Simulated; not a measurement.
CsLiMoO4 (F-43m) from a database of computed structures at its r2SCAN geometry, run in a PAW code at 2 levels of theory. No spin polarisation and no zero-point or thermal motion.

The r2SCAN input:
```yaml
crystal:
  lattice:
    - [0.0, 4.2071107225, 4.2071107225]
    - [4.2071107225, 0.0, 4.2071107225]
    - [4.2071107225, 4.2071107225, 0.0]
  atoms:
    - { symbol: Cs, position: [0.75, 0.75, 0.75] }
    - { symbol: Li, position: [0.5, 0.5, 0.5] }
    - { symbol: Mo, position: [0.25, 0.25, 0.25] }
    - { symbol: O, position: [0.8870152751, 0.3709949083, 0.3709949083] }
    - { symbol: O, position: [0.3709949083, 0.3709949083, 0.8870152751] }
    - { symbol: O, position: [0.3709949083, 0.8870152751, 0.3709949083] }
    - { symbol: O, position: [0.3709949083, 0.3709949083, 0.3709949083] }
kpoints:
  mp_grid: { grid: [6, 6, 6] }
  band_path:
    path:
      - [0.0, 0.0, 0.0]
      - [-0.5, -0.5, 0.0]
      - [-0.375, -0.375, 0.25]
      - [-0.375, 0.0, 0.375]
      - [0.0, 0.0, 0.5]
      - [-0.5, -0.25, 0.25]
      - [0.0, 0.5, 0.5]
    npoints: 1
hamiltonian:
  xc: r2scan
scf:
  occupations: { method: fixed }
  n_extra_bands: 5
output:
  forces: true
  stress: true
  eigenvalues: true
```

Main results, then, where recorded, the levels near the gap in eV from the Fermi energy (columns number the bands from 0), one row a point of the path (Γ, X, U, K, L, W, X):
```
Crystal: 7 atoms, lattice volume = 148.930 Å³
Symmetry: 24 space group operations
Space group: F-43m (ITA 216)
```
```
Basis set: ecut = 500 eV, 3767 PW (Γ)
k-points: 16 of 216 (time reversal used)
SCF converged after 8 iterations
Free energy (F): -13138.846452 eV
Fermi energy:    1.620759 eV
--- Forces (eV/Å), atoms counted from 1 ---
  atom   1  Cs      0.00000      0.00000      0.00000
  atom   2  Li      0.00000      0.00000      0.00000
  atom   3  Mo      0.00000      0.00000      0.00000
  atom   4  O       0.00048    -0.00048    -0.00048
  atom   5  O     -0.00048    -0.00048      0.00048
  atom   6  O     -0.00048      0.00048    -0.00048
  atom   7  O       0.00048      0.00048      0.00048
--- Stress (GPa, compression-positive) ---
        0.006316       0.000000       0.000000
        0.000000       0.006316       0.000000
        0.000000       0.000000       0.006316
  P = ⅓ Tr σ = 0.0063 GPa (0.063 kbar)
```
```tsv
band_21	band_22	band_23	band_24	band_25	band_26	band_27
-1.221	-0.005	-0.005	-0.005	5.059	5.059	5.208
-0.485	-0.479	-0.347	-0.347	4.911	5.473	6.494
-0.609	-0.368	-0.333	-0.260	5.024	5.390	6.410
-0.609	-0.368	-0.333	-0.260	5.024	5.390	6.410
-0.806	-0.466	-0.466	0.000	5.233	5.233	6.315
-0.560	-0.372	-0.307	-0.294	5.035	5.384	6.393
-0.485	-0.479	-0.347	-0.347	4.911	5.473	6.494
```

The r2SCAN gap is indirect, 4.91 eV (L to X), below the direct gap of 5.06 eV at Γ.

HSE06. Against the first input these blocks differ (the band path and keys that only write files left aside):
```yaml
kpoints:
  mp_grid: { grid: [4, 4, 4] }
hamiltonian:
  xc: hse06
```

```
Basis set: ecut = 420 eV, 2891 PW (Γ)
k-points: 8 of 64 (time reversal used)
Exchange kernel: α = 0.2500, screened, ω = 0.2079 Å⁻¹, Wigner–Seitz truncation, v(0) = 1046.5951 eV·Å³, q-mesh 4×4×4
hybrid outer 1: dexx = +2.228e-2 eV, tail = 4.50e-5 eV
hybrid outer 2: dexx = +7.254e-7 eV, tail = 1.80e-8 eV, Δε = 1.48e-3 eV, ΔF = 2.03e-2 eV/Å
hybrid outer 3: dexx = +7.679e-10 eV, tail = 7.43e-10 eV, Δε = 1.05e-4 eV, ΔF = 2.04e-4 eV/Å
hybrid SCF converged: 3 outer / 17 inner (+2 warm-up)
Free energy (F): -13112.361895 eV
Fermi energy:    0.908359 eV
--- Forces (eV/Å), atoms counted from 1 ---
  atom   1  Cs      0.00000      0.00000      0.00000
  atom   2  Li      0.00000      0.00000      0.00000
  atom   3  Mo      0.00000      0.00000      0.00000
  atom   4  O     -0.39220      0.39220      0.39220
  atom   5  O       0.39220      0.39220    -0.39220
  atom   6  O       0.39220    -0.39220      0.39220
  atom   7  O     -0.39220    -0.39220    -0.39220
--- Stress (GPa, compression-positive) ---
       -1.107615       0.000000       0.000000
        0.000000      -1.107615       0.000000
        0.000000       0.000000      -1.107615
  P = ⅓ Tr σ = -1.1076 GPa (-11.076 kbar)
```
```tsv
band_21	band_22	band_23	band_24	band_25	band_26	band_27
-1.313	-0.005	-0.005	-0.005	6.114	6.166	6.166
-0.550	-0.505	-0.363	-0.363	5.979	6.626	7.555
-0.680	-0.390	-0.361	-0.275	6.111	6.531	7.453
-0.680	-0.390	-0.361	-0.275	6.111	6.531	7.453
-0.888	-0.488	-0.488	0.000	6.354	6.354	7.344
-0.631	-0.398	-0.324	-0.315	6.124	6.523	7.435
-0.550	-0.505	-0.363	-0.363	5.979	6.626	7.555
```

The HSE06 gap is indirect, 5.98 eV (L to X), below the direct gap of 6.12 eV at Γ. With the atoms held, the mean pressure is -1.1 GPa (compression positive). (The program warns that its thresholds are loose for a hybrid's stress.)

Small level splittings and stresses of the hybrids carry the error of their coarser meshes.

Totals of different functionals can't be compared.

Spin-orbit coupling is left out.

Cost: 5 timed runs behind this (inputs of 7 atoms) took 5.8 to 82 s of wall time each (median 12 s), on 4 threads of Arm Neoverse V1. For example: r2SCAN single point, 6 s; r2SCAN relaxation, 22 s; HSE06 single point, 82 s. Launch command: `dft run input.yaml --threads 4 --pin off --max-ram 5529MiB --backend cpu --events-out ev --progress --plain --runs-dir out`. This isn't a like-for-like benchmark. The hosts were shared, so the times are rough. The program was a development build.
